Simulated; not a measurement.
Pd:

```xyz
1
Lattice="-1.5723 1.5723 1.5723 1.5723 -1.5723 1.5723 1.5723 1.5723 -1.5723" Properties=species:S:1:pos:R:3 pbc="T T T"
Pd    0.0000    0.0000    0.0000
```

This isn't the form of Pd at room conditions, which is fcc.

Base run:

* Program: an electronic-structure code
* Functional: r2SCAN
* Potentials or basis: all-electron LAPW, scalar-relativistic
* Cutoff: 273 eV
* Density cutoff: 1092 eV
* Basis error allowed: 0.001 eV/atom
* k mesh: 12 × 12 × 12
* Occupations: fermi-dirac, width 0.05 eV
* Spin: no spin polarisation

Its results: pressure -5.6 GPa.

Problem. The run is repeated on the same cell with these changes: functional from r2SCAN to PBEsol. What comes out?

Solution. Pressure -10.0 GPa.

Not every run made on this cell is shown here.

Wall-clock times: PBEsol band structure, 9.1 s; r2SCAN band structure, 11 s. They ran on one thread of Arm Neoverse V1. Each time covers all that its run computed. The hosts were shared, and the program was a development build.
